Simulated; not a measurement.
Strain response of SrC2

These are results of an electronic-structure code, DFT r2SCAN, scalar-relativistic, plane waves, PAW, not measurements. Settings: 500 eV cutoff, 8×8×4 k-mesh, Gaussian smearing of 0.02 eV, no spin polarisation.

Reference structure (relaxed):

```
CELL_PARAMETERS angstrom
4.10092 0.00000 0.00000
0.00000 4.10092 0.00000
0.00000 0.00000 6.80555
ATOMIC_POSITIONS crystal
Sr 0.00000 0.00000 0.00000
Sr 0.50000 0.50000 0.50000
C 0.00000 0.00000 0.40796
C 0.50000 0.50000 0.09204
C 0.50000 0.50000 0.90796
C 0.00000 0.00000 0.59204
```

Deformation: uniaxial strain along a, with the lengths of b and c and the atoms relaxed and the angles held, all within the symmetry that the strain leaves. Energies are extrapolated to zero smearing. Gaps are generalised Kohn–Sham gaps over the whole zone.

```
strain (%)  ΔE (meV/atom) a (Å) b (Å) c (Å) gap (eV)
      -6.0           17.9  3.855  4.195  6.821      1.86
      -4.0            7.8  3.937  4.161  6.818      1.91
      -2.0            1.9  4.019  4.130  6.813      1.96
      +0.0            0.0  4.101  4.101  6.806      2.00
      +2.0            1.8  4.183  4.075  6.797      2.05
      +4.0            7.1  4.265  4.051  6.787      2.10
      +6.0           15.5  4.347  4.031  6.775      2.16
```

Problem. What stiffness (1/V) d²E/dε² at zero strain does a cubic fit over all points give?

Solution. A cubic fit gives (1/V) d²E/dε² = 78 GPa at zero strain (Young's modulus along this axis, angles held).

Problem. How does the free axis b answer a small strain?

Solution. Between the innermost points its strain is -0.33 times the applied one.

Problem. How fast does the gap move with strain on either side?

Solution. 24 meV per percent on the compressed side and 25 meV per percent on the stretched side.

Timing: 14 of the runs behind this (inputs of 6 atoms) took 17 s to 3.7 min of wall time each (median 67 s), on one thread of Arm Neoverse V1. Among them: r2SCAN single point, 17 s; r2SCAN cell relaxation (6 runs), 2.6 to 3.7 min each. Launch command: `dft run input.yaml --threads 1 --pin off --max-ram 2560MiB --backend cpu --events-out ev --progress --plain --runs-dir out`. This isn't a like-for-like benchmark. The hosts were shared, so the times are rough. The program was a development build.
